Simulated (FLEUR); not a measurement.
# MnAu (P4/mmm) in FLEUR: notebook

Runs on MnAu. Level: r2SCAN. Tasks: band structure, equation of state.

Program: FLEUR MaX-R8.1 (later development tree). These are calculated values, not measurements. Logs are shortened: lines on timing, memory, paths and dates and some standing lists are left out, and cuts for length are marked.

### 1 The structure

Symmetry: P4/mmm, No. 123, tetragonal system. The conventional cell has a = 3.189 Å, b = 3.189 Å, c = 3.310 Å, α = 90.00°, β = 90.00°, γ = 90.00°. Around Au (site symmetry 4/mmm) lie 8 Mn at 2.80 Å and 4 Au at 3.19 Å. Mn (site symmetry 4/mmm) is surrounded by 8 Au at 2.80 Å and 4 Mn at 3.19 Å.

The cell comes from a database or a generator and needn't be the stable form of this composition.

### 2 Band structure, r2SCAN, collinear spin, ferromagnetic start

Input file inp.xml:

```xml
<?xml version="1.0" encoding="UTF-8" standalone="no"?>
<fleurInput fleurInputVersion="0.39">
   <comment>
      MnAu                                                                                                
   </comment>
   <calculationSetup>
      <cutoffs Kmax="4.1" Gmax="12.7" GmaxXC="12.7" numbands="0"/>
      <scfLoop itmax="80" minDistance="0.0001" maxIterBroyd="30" imix="Anderson" alpha="0.05" precondParam="0.0" spinf="2.0" sdNocoIR="T"/>
      <coreElectrons ctail="F" frcor="F" kcrel="0" coretail_lmax="0"/>
      <xcFunctional name="LibXC" relativisticCorrections="F">
         <LibXCName exchange="mgga_x_r2scan" correlation="mgga_c_r2scan"/>
         <AuxGGA exchange="117" correlation="130"/>
      </xcFunctional>
      <magnetism jspins="2"/>
      <soc l_soc="F" theta="0.0" phi="0.0" spav="F"/>
      <expertModes spex="0" secvar="F"/>
      <geometryOptimization l_f="F" forcealpha="1.0" forcemix="BFGS" epsdisp="0.00001" epsforce="0.00001"/>
      <ldaU l_linMix="F" mixParam="0.05" spinf="1.0"/>
   </calculationSetup>
   <cell>
      <bzIntegration valenceElectrons="34.0" mode="hist" fermiSmearingEnergy="0.00183747">
         <kPointListSelection listName="default-1"/>
         <!-- k-points included here -->
         <xi:include xmlns:xi="http://www.w3.org/2001/XInclude" href="kpts.xml"> </xi:include>
      </bzIntegration>
[... 34 lines left out ...]
         </electronConfig>
         <energyParameters s="4" p="4" d="3" f="4"/>
         <lo type="SCLO" l="0" n="3" eDeriv="0"/>
         <lo type="SCLO" l="1" n="3" eDeriv="0"/>
         <lo type="SCLO" l="1" n="3" eDeriv="1"/>
         <lo type="SCLO" l="2" n="3" eDeriv="2"/>
         <lo type="SCLO" l="3" n="4" eDeriv="2"/>
      </species>
   </atomSpecies>
   <atomGroups>
      <atomGroup species="Gold (Au)">
         <relPos label="                   1">.0000000000 .0000000000 .0000000000</relPos>
         <force calculate="T" relaxXYZ="TTT"/>
      </atomGroup>
      <atomGroup species="Manganese 4.001">
         <relPos label="                   2">1.000/2.000 1.000/2.000 1.000/2.000</relPos>
         <force calculate="T" relaxXYZ="TTT"/>
      </atomGroup>
   </atomGroups>
   <output dos="F" band="F" slice="F">
      <checks vchk="F" cdinf="F"/>
      <bandDOS minEnergy="-.5*Htr" maxEnergy="0.5*Htr" sigma="0.015" storeEVData="T"/>
      <vacuumDOS vacdos="F" integ="F" star="F" nstars="0" locx1="0.0" locy1="0.0" locx2="0.0" locy2="0.0" nstm="0" tworkf="0.0"/>
      <unfoldingBand unfoldBand="F" supercellX="1" supercellY="1" supercellZ="1"/>
      <plotting iplot="0" polar="F">
         <plot TwoD="T" vec1="  1.0  0.0  0.0" vec2="  0.0  1.0  0.0" vec3="  0.0  0.0  1.0" zero="  0.0  0.0  0.0" file="plot"/>
      </plotting>
      <chargeDensitySlicing numkpt="0" minEigenval="0.0" maxEigenval="0.0" nnne="0" pallst="F"/>
      <specialOutput eonly="F"/>
      <moessbauerParams electricFieldGradient="T" isomerShift="T" coreHyperfine="T" valenceHyperfine="T"/>
      <magneticCircularDichroism mcd="F" energyLo="-10.0" energyUp="0.0"/>
   </output>
  <!-- We include the file relax.xml here to enable relaxations (see documentation) -->
  <xi:include xmlns:xi="http://www.w3.org/2001/XInclude" href="relax.xml"> <xi:fallback/> </xi:include>
</fleurInput>
```

Input file crystal.txt:

```
MnAu
&input cartesian=F /
3.1887250000  0.0000000000  0.0000000000
0.0000000000  3.1887250000  0.0000000000
0.0000000000  0.0000000000  3.3098630000
1.8897261246
1.0 1.0 1.0

2
79 0.0000000000  0.0000000000  0.0000000000
25 0.5000000000  0.5000000000  0.5000000000 : 4.001

&kpt div1=8 div2=8 div3=8 gamma=T /
```

Input file inp.xml (bands):

```
<?xml version="1.0" encoding="UTF-8" standalone="no"?>
<fleurInput fleurInputVersion="0.39">
   <comment>
      MnAu                                                                                                
   </comment>
   <calculationSetup>
      <cutoffs Kmax="4.1" Gmax="12.7" GmaxXC="12.7" numbands="0"/>
      <scfLoop itmax="80" minDistance="0.0001" maxIterBroyd="30" imix="Anderson" alpha="0.05" precondParam="0.0" spinf="2.0" sdNocoIR="T"/>
      <coreElectrons ctail="F" frcor="F" kcrel="0" coretail_lmax="0"/>
      <xcFunctional name="LibXC" relativisticCorrections="F">
         <LibXCName exchange="mgga_x_r2scan" correlation="mgga_c_r2scan"/>
         <AuxGGA exchange="117" correlation="130"/>
      </xcFunctional>
      <magnetism jspins="2"/>
      <soc l_soc="F" theta="0.0" phi="0.0" spav="F"/>
      <expertModes spex="0" secvar="F"/>
      <geometryOptimization l_f="F" forcealpha="1.0" forcemix="BFGS" epsdisp="0.00001" epsforce="0.00001"/>
      <ldaU l_linMix="F" mixParam="0.05" spinf="1.0"/>
   </calculationSetup>
   <cell>
      <bzIntegration valenceElectrons="34.0" mode="hist" fermiSmearingEnergy="0.00183747">
         <kPointListSelection listName="path-1"/>
         <!-- k-points included here -->
         <xi:include xmlns:xi="http://www.w3.org/2001/XInclude" href="kpts.xml"> </xi:include>
      </bzIntegration>
      <!-- symmetry operations included here -->
[... 33 lines left out ...]
         </electronConfig>
         <energyParameters s="4" p="4" d="3" f="4"/>
         <lo type="SCLO" l="0" n="3" eDeriv="0"/>
         <lo type="SCLO" l="1" n="3" eDeriv="0"/>
         <lo type="SCLO" l="1" n="3" eDeriv="1"/>
         <lo type="SCLO" l="2" n="3" eDeriv="2"/>
         <lo type="SCLO" l="3" n="4" eDeriv="2"/>
      </species>
   </atomSpecies>
   <atomGroups>
      <atomGroup species="Gold (Au)">
         <relPos label="                   1">.0000000000 .0000000000 .0000000000</relPos>
         <force calculate="T" relaxXYZ="TTT"/>
      </atomGroup>
      <atomGroup species="Manganese 4.001">
         <relPos label="                   2">1.000/2.000 1.000/2.000 1.000/2.000</relPos>
         <force calculate="T" relaxXYZ="TTT"/>
      </atomGroup>
   </atomGroups>
   <output dos="F" band="T" slice="F">
      <checks vchk="F" cdinf="F"/>
      <bandDOS minEnergy="-.5*Htr" maxEnergy="0.5*Htr" sigma="0.015" storeEVData="T"/>
      <vacuumDOS vacdos="F" integ="F" star="F" nstars="0" locx1="0.0" locy1="0.0" locx2="0.0" locy2="0.0" nstm="0" tworkf="0.0"/>
      <unfoldingBand unfoldBand="F" supercellX="1" supercellY="1" supercellZ="1"/>
      <plotting iplot="0" polar="F">
         <plot TwoD="T" vec1="  1.0  0.0  0.0" vec2="  0.0  1.0  0.0" vec3="  0.0  0.0  1.0" zero="  0.0  0.0  0.0" file="plot"/>
      </plotting>
      <chargeDensitySlicing numkpt="0" minEigenval="0.0" maxEigenval="0.0" nnne="0" pallst="F"/>
      <specialOutput eonly="F"/>
      <moessbauerParams electricFieldGradient="T" isomerShift="T" coreHyperfine="T" valenceHyperfine="T"/>
      <magneticCircularDichroism mcd="F" energyLo="-10.0" energyUp="0.0"/>
   </output>
  <!-- We include the file relax.xml here to enable relaxations (see documentation) -->
  <xi:include xmlns:xi="http://www.w3.org/2001/XInclude" href="relax.xml"> <xi:fallback/> </xi:include>
</fleurInput>
```

Potentials or basis: all-electron, FLAPW.

Started as:

```bash
inpgen -f crystal.txt -profile fastHighL
# inp.xml edited to the form shown
fleur_MPI
fleur_MPI   # second run, on inp.xml (bands)
```

Standard output:

```text
Welcome to FLEUR        (www.flapw.de)
      MaX-Release 8.1          (www.max-centre.eu)
 func_ids         498         497         498         497
 MetaGGA potential functional detected - V_tau will be computed
 Auxiliary Potential for radial basis: exchange=         117  correlation=         130
The functional 'Re-regularized SCAN exchange by Furness et al' is an exchange functional, it belongs to the 'MGGA' family and is defined in the reference(s):
[1] J. W. Furness, A. D. Kaplan, J. Ning, J. P. Perdew, and J. Sun.,  J. Phys. Chem. Lett. 11, 8208-8215 (2020)
[2] J. W. Furness, A. D. Kaplan, J. Ning, J. P. Perdew, and J. Sun.,  J. Phys. Chem. Lett. 11, 9248-9248 (2020)
The functional 'Re-regularized SCAN correlation by Furness et al' is a correlation functional, it belongs to the 'MGGA' family and is defined in the reference(s):
[1] J. W. Furness, A. D. Kaplan, J. Ning, J. P. Perdew, and J. Sun.,  J. Phys. Chem. Lett. 11, 8208-8215 (2020)
[2] J. W. Furness, A. D. Kaplan, J. Ning, J. P. Perdew, and J. Sun.,  J. Phys. Chem. Lett. 11, 9248-9248 (2020)
 Using same functional for VXC and EXC

 ========== k-point set info ==========
 Selected k-point list: default-1
 k-point list type: mesh
 8 x 8 x 8
 Number of k points: 75

 ------------Calculation Setup---------------------------
 Number of MPI-tasks      :            1
 Number of PE/node        :            1
 Number of OMP-threads    :            1
 Most efficient MPI parallelization for:
           1           3           5          15          25          75
 Additional eigenvalue parallelization possible
 Number of basis functions:          354
 Approximate size of matrices (H+S) per k-point:         0.002 GB
 --------------------------------------------------------
The functional 'Hammer, Hansen, and Norskov' is an exchange functional, it belongs to the 'GGA' family and is defined in the reference(s):
[1] B. Hammer, L. B. Hansen, and J. K. Nørskov.,  Phys. Rev. B 59, 7413 (1999)
The functional 'Perdew, Burke & Ernzerhof' is a correlation functional, it belongs to the 'GGA' family and is defined in the reference(s):
[1] J. P. Perdew, K. Burke, and M. Ernzerhof.,  Phys. Rev. Lett. 77, 3865 (1996)
[2] J. P. Perdew, K. Burke, and M. Ernzerhof.,  Phys. Rev. Lett. 78, 1396 (1997)
 Using same functional for VXC and EXC
 Using auxiliary GGA potential for the first iteration of MetaGGA calculation.
 Reset of history
 Reset of history
 Iteration:     1   Distance:      65.63892782 me/bohr^3
The functional 'Hammer, Hansen, and Norskov' is an exchange functional, it belongs to the 'GGA' family and is defined in the reference(s):
[1] B. Hammer, L. B. Hansen, and J. K. Nørskov.,  Phys. Rev. B 59, 7413 (1999)
The functional 'Perdew, Burke & Ernzerhof' is a correlation functional, it belongs to the 'GGA' family and is defined in the reference(s):
[1] J. P. Perdew, K. Burke, and M. Ernzerhof.,  Phys. Rev. Lett. 77, 3865 (1996)
[2] J. P. Perdew, K. Burke, and M. Ernzerhof.,  Phys. Rev. Lett. 78, 1396 (1997)
 Using same functional for VXC and EXC
 Iteration:     2   Distance:      60.51472006 me/bohr^3
The functional 'Hammer, Hansen, and Norskov' is an exchange functional, it belongs to the 'GGA' family and is defined in the reference(s):
[1] B. Hammer, L. B. Hansen, and J. K. Nørskov.,  Phys. Rev. B 59, 7413 (1999)
The functional 'Perdew, Burke & Ernzerhof' is a correlation functional, it belongs to the 'GGA' family and is defined in the reference(s):
[1] J. P. Perdew, K. Burke, and M. Ernzerhof.,  Phys. Rev. Lett. 77, 3865 (1996)
[2] J. P. Perdew, K. Burke, and M. Ernzerhof.,  Phys. Rev. Lett. 78, 1396 (1997)
 Using same functional for VXC and EXC
 Iteration:     3   Distance:      57.31477436 me/bohr^3
The functional 'Hammer, Hansen, and Norskov' is an exchange functional, it belongs to the 'GGA' family and is defined in the reference(s):
[1] B. Hammer, L. B. Hansen, and J. K. Nørskov.,  Phys. Rev. B 59, 7413 (1999)
The functional 'Perdew, Burke & Ernzerhof' is a correlation functional, it belongs to the 'GGA' family and is defined in the reference(s):
[1] J. P. Perdew, K. Burke, and M. Ernzerhof.,  Phys. Rev. Lett. 77, 3865 (1996)
[2] J. P. Perdew, K. Burke, and M. Ernzerhof.,  Phys. Rev. Lett. 78, 1396 (1997)
 Using same functional for VXC and EXC
 Iteration:     4   Distance:      19.86484043 me/bohr^3
The functional 'Hammer, Hansen, and Norskov' is an exchange functional, it belongs to the 'GGA' family and is defined in the reference(s):
[1] B. Hammer, L. B. Hansen, and J. K. Nørskov.,  Phys. Rev. B 59, 7413 (1999)
The functional 'Perdew, Burke & Ernzerhof' is a correlation functional, it belongs to the 'GGA' family and is defined in the reference(s):
[1] J. P. Perdew, K. Burke, and M. Ernzerhof.,  Phys. Rev. Lett. 77, 3865 (1996)
[2] J. P. Perdew, K. Burke, and M. Ernzerhof.,  Phys. Rev. Lett. 78, 1396 (1997)
 Using same functional for VXC and EXC
 Iteration:     5   Distance:      10.01456564 me/bohr^3
The functional 'Hammer, Hansen, and Norskov' is an exchange functional, it belongs to the 'GGA' family and is defined in the reference(s):
[1] B. Hammer, L. B. Hansen, and J. K. Nørskov.,  Phys. Rev. B 59, 7413 (1999)
The functional 'Perdew, Burke & Ernzerhof' is a correlation functional, it belongs to the 'GGA' family and is defined in the reference(s):
[1] J. P. Perdew, K. Burke, and M. Ernzerhof.,  Phys. Rev. Lett. 77, 3865 (1996)
[2] J. P. Perdew, K. Burke, and M. Ernzerhof.,  Phys. Rev. Lett. 78, 1396 (1997)
 Using same functional for VXC and EXC
 Iteration:     6   Distance:       4.19559041 me/bohr^3
The functional 'Hammer, Hansen, and Norskov' is an exchange functional, it belongs to the 'GGA' family and is defined in the reference(s):
[1] B. Hammer, L. B. Hansen, and J. K. Nørskov.,  Phys. Rev. B 59, 7413 (1999)
The functional 'Perdew, Burke & Ernzerhof' is a correlation functional, it belongs to the 'GGA' family and is defined in the reference(s):
[1] J. P. Perdew, K. Burke, and M. Ernzerhof.,  Phys. Rev. Lett. 77, 3865 (1996)
[2] J. P. Perdew, K. Burke, and M. Ernzerhof.,  Phys. Rev. Lett. 78, 1396 (1997)
 Using same functional for VXC and EXC
[... 61 lines left out ...]
[2] J. P. Perdew, K. Burke, and M. Ernzerhof.,  Phys. Rev. Lett. 78, 1396 (1997)
 Using same functional for VXC and EXC
 Iteration:    16   Distance:       0.00433483 me/bohr^3
The functional 'Hammer, Hansen, and Norskov' is an exchange functional, it belongs to the 'GGA' family and is defined in the reference(s):
[1] B. Hammer, L. B. Hansen, and J. K. Nørskov.,  Phys. Rev. B 59, 7413 (1999)
The functional 'Perdew, Burke & Ernzerhof' is a correlation functional, it belongs to the 'GGA' family and is defined in the reference(s):
[1] J. P. Perdew, K. Burke, and M. Ernzerhof.,  Phys. Rev. Lett. 77, 3865 (1996)
[2] J. P. Perdew, K. Burke, and M. Ernzerhof.,  Phys. Rev. Lett. 78, 1396 (1997)
 Using same functional for VXC and EXC
 Iteration:    17   Distance:       0.00040679 me/bohr^3
The functional 'Hammer, Hansen, and Norskov' is an exchange functional, it belongs to the 'GGA' family and is defined in the reference(s):
[1] B. Hammer, L. B. Hansen, and J. K. Nørskov.,  Phys. Rev. B 59, 7413 (1999)
The functional 'Perdew, Burke & Ernzerhof' is a correlation functional, it belongs to the 'GGA' family and is defined in the reference(s):
[1] J. P. Perdew, K. Burke, and M. Ernzerhof.,  Phys. Rev. Lett. 77, 3865 (1996)
[2] J. P. Perdew, K. Burke, and M. Ernzerhof.,  Phys. Rev. Lett. 78, 1396 (1997)
 Using same functional for VXC and EXC
 Iteration:    18   Distance:       0.00026318 me/bohr^3
The functional 'Hammer, Hansen, and Norskov' is an exchange functional, it belongs to the 'GGA' family and is defined in the reference(s):
[1] B. Hammer, L. B. Hansen, and J. K. Nørskov.,  Phys. Rev. B 59, 7413 (1999)
The functional 'Perdew, Burke & Ernzerhof' is a correlation functional, it belongs to the 'GGA' family and is defined in the reference(s):
[1] J. P. Perdew, K. Burke, and M. Ernzerhof.,  Phys. Rev. Lett. 77, 3865 (1996)
[2] J. P. Perdew, K. Burke, and M. Ernzerhof.,  Phys. Rev. Lett. 78, 1396 (1997)
 Using same functional for VXC and EXC
 Iteration:    19   Distance:       0.00012004 me/bohr^3
The functional 'Hammer, Hansen, and Norskov' is an exchange functional, it belongs to the 'GGA' family and is defined in the reference(s):
[1] B. Hammer, L. B. Hansen, and J. K. Nørskov.,  Phys. Rev. B 59, 7413 (1999)
The functional 'Perdew, Burke & Ernzerhof' is a correlation functional, it belongs to the 'GGA' family and is defined in the reference(s):
[1] J. P. Perdew, K. Burke, and M. Ernzerhof.,  Phys. Rev. Lett. 77, 3865 (1996)
[2] J. P. Perdew, K. Burke, and M. Ernzerhof.,  Phys. Rev. Lett. 78, 1396 (1997)
 Using same functional for VXC and EXC
 Iteration:    20   Distance:       0.00004131 me/bohr^3

 ********************************************************************
 Run finished successfully
 Stop message:
   all done
 ********************************************************************
```

Run time: 3.1 min. Hardware: 1 thread of Arm Neoverse V2, shared host; peak memory 0.17 GiB.

Results:

```
Free energy                                           : -549805.3657 eV
Band gap along the path                               : none (metal or under the smearing width)
Net moment                                            : 4.34 μB per cell
Site moments                                          : Au +0.06; Mn +4.25 μB
Valence electrons inside the program's atomic spheres : Au 17.36; Mn 13.66 (radii Au 2.45, Mn 2.45 bohr)
```

Levels at the corners of the path, in eV from the Fermi level:
Spin up:
| point | band 16 | band 17 | band 18 | band 19 | band 20 | band 21 | band 22 | band 23 | band 24 | band 25 |
| --- | --- | --- | --- | --- | --- | --- | --- | --- | --- | --- |
| Γ | -3.14 | -2.39 | -2.34 | -2.34 | 5.43 | 6.57 | 6.57 | 11.30 | 13.16 | 13.52 |
| X | -3.69 | -3.57 | -3.16 | -2.37 | -2.00 | 11.51 | 11.93 | 12.57 | 12.82 | 12.90 |
| M | -2.88 | -2.09 | -2.09 | -0.95 | -0.95 | 2.20 | 5.07 | 12.66 | 12.66 | 12.67 |
| Γ | -3.14 | -2.39 | -2.34 | -2.34 | 5.43 | 6.57 | 6.57 | 11.30 | 13.16 | 13.52 |
| Z | -3.55 | -3.55 | -3.11 | -2.83 | -2.31 | 12.21 | 12.21 | 12.31 | 13.46 | 13.52 |
| R | -2.93 | -2.13 | -2.12 | -1.17 | -1.16 | 1.87 | 4.68 | 13.26 | 13.30 | 13.57 |
| A | -3.30 | -2.96 | -2.86 | 3.12 | 5.14 | 5.14 | 5.36 | 5.38 | 6.73 | 6.73 |
| Z | -3.55 | -3.55 | -3.11 | -2.83 | -2.31 | 12.21 | 12.21 | 12.31 | 13.46 | 13.52 |
| X | -3.69 | -3.57 | -3.16 | -2.37 | -2.00 | 11.51 | 11.93 | 12.57 | 12.82 | 12.90 |
| R | -2.93 | -2.13 | -2.12 | -1.17 | -1.16 | 1.87 | 4.68 | 13.26 | 13.30 | 13.57 |
| M | -2.88 | -2.09 | -2.09 | -0.95 | -0.95 | 2.20 | 5.07 | 12.66 | 12.66 | 12.67 |
| A | -3.30 | -2.96 | -2.86 | 3.12 | 5.14 | 5.14 | 5.36 | 5.38 | 6.73 | 6.73 |
Spin down:
| point | band 11 | band 12 | band 13 | band 14 | band 15 | band 16 | band 17 | band 18 | band 19 | band 20 |
| --- | --- | --- | --- | --- | --- | --- | --- | --- | --- | --- |
| Γ | -6.31 | -4.33 | -4.33 | -4.19 | 1.37 | 1.52 | 2.53 | 2.53 | 2.54 | 5.88 |
| X | -5.03 | -4.85 | -4.10 | -4.07 | -2.28 | 0.63 | 0.98 | 1.21 | 2.11 | 3.21 |
| M | -5.24 | -5.24 | -3.22 | -1.36 | -0.71 | -0.71 | 1.95 | 2.50 | 2.50 | 2.98 |
| Γ | -6.31 | -4.33 | -4.33 | -4.19 | 1.37 | 1.52 | 2.53 | 2.53 | 2.54 | 5.88 |
| Z | -4.80 | -4.80 | -4.37 | -3.99 | -2.76 | 0.55 | 1.24 | 1.24 | 2.19 | 2.92 |
| R | -5.06 | -4.99 | -3.38 | -1.68 | -0.97 | -0.92 | 1.69 | 2.49 | 2.54 | 2.89 |
| A | -6.06 | -3.35 | -3.18 | -1.14 | -1.03 | -1.03 | 2.90 | 2.94 | 3.01 | 7.06 |
| Z | -4.80 | -4.80 | -4.37 | -3.99 | -2.76 | 0.55 | 1.24 | 1.24 | 2.19 | 2.92 |
| X | -5.03 | -4.85 | -4.10 | -4.07 | -2.28 | 0.63 | 0.98 | 1.21 | 2.11 | 3.21 |
| R | -5.06 | -4.99 | -3.38 | -1.68 | -0.97 | -0.92 | 1.69 | 2.49 | 2.54 | 2.89 |
| M | -5.24 | -5.24 | -3.22 | -1.36 | -0.71 | -0.71 | 1.95 | 2.50 | 2.50 | 2.98 |
| A | -6.06 | -3.35 | -3.18 | -1.14 | -1.03 | -1.03 | 2.90 | 2.94 | 3.01 | 7.06 |

Core levels (eV from the Fermi level):
```
atom                                                                                                                                                                                                                                     levels
1 Au  1s1/2 -80657.8, 2s1/2 -14217.8, 2p1/2 -13630.7, 2p3/2 -11794.9, 3s1/2 -3353.8, 3p1/2 -3090.5, 3p3/2 -2685.4, 4s1/2 -726.3, 3d3/2 -2249.7, 3d5/2 -2162.7, 4p1/2 -614.1, 4p3/2 -516.9, 4d3/2 -333.7, 4d5/2 -315.6, 4f5/2 -80.8, 4f7/2 -76.9
2 Mn                                                                                                                                                                                    1s1/2 -6422.8, 2s1/2 -738.2, 2p1/2 -631.0, 2p3/2 -620.6
```

Caveat: the meta-GGA is that of a development version, with a GGA for the radial functions and cores and without core tails; spin-orbit coupling is left out, which moves the levels of the heavy elements.

[end of part 1 of 2]
